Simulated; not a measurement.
Optical constants of Hf$_{3}$N$_{2}$

The calculation used DFT PBE, scalar-relativistic, plane waves, PAW. Settings: 420 eV plane-wave cutoff, Γ-centred 12×12×12 mesh, Fermi-Dirac smearing of 0.15 eV. No spin polarisation.

Equilibrium structure at this level:
```
Hf N
1.0
     1.61274    0.93112    7.79871
    -1.61274    0.93112    7.79871
     0.00000   -1.86223    7.79871
Hf N
3 2
Direct
  0.77906 0.77906 0.77906
  0.22094 0.22094 0.22094
  0.00000 0.00000 0.00000
  0.61141 0.61141 0.61141
  0.38859 0.38859 0.38859
```

In a metal these results depend on the k mesh and the smearing. Spin–orbit coupling is left out, which matters for heavy elements.

Independent-particle response (no local fields, no excitons) on a 24×24×24 mesh, broadened by 0.1 eV; the Drude term is undamped and its weight carries the smearing above, which sets much of it in a semimetal. The run couldn't bound its error over part or most of this range, so small peaks and near ties are unsure. Light polarised along x. ε₁ lacks the small share of bands above those solved.

Question: Tabulate n, κ, the reflectivity and the absorption coefficient against photon energy.

Answer:
```tsv
E (eV)	n	κ	R	α (10⁵ cm⁻¹)
0.3	1.37	8.72	0.93	2.65
0.8	4.57	3.24	0.56	2.63
1.3	3.77	3.33	0.55	4.39
1.8	3.28	2.98	0.52	5.44
2.3	2.63	2.64	0.48	6.16
2.8	2.50	2.22	0.42	6.30
3.3	2.20	2.24	0.42	7.51
3.8	2.46	1.96	0.38	7.54
4.3	1.96	1.78	0.34	7.75
4.8	2.06	1.40	0.27	6.80
5.3	2.33	1.40	0.29	7.54
5.8	2.40	1.60	0.32	9.42
6.3	2.24	1.91	0.37	12.20
6.8	1.95	1.94	0.37	13.39
7.3	1.89	1.81	0.35	13.41
7.8	1.71	1.84	0.36	14.58
8.3	1.72	1.65	0.32	13.87
8.8	1.69	1.74	0.34	15.53
9.3	1.68	1.82	0.36	17.18
9.8	1.68	1.80	0.35	17.87
10.3	1.37	2.01	0.43	20.95
10.8	1.30	2.01	0.44	22.06
11.3	0.81	1.94	0.54	22.26
11.8	0.69	1.79	0.55	21.45
```

Question: Where is the highest local maximum of ε₂ between 0.3 and 12 eV?

Answer: At 1.1 eV, where ε₂ = 31.1.

Cost: 1 run of about 44 core-minutes, on Intel Xeon Processor @ 2.70GHz (shared hosts).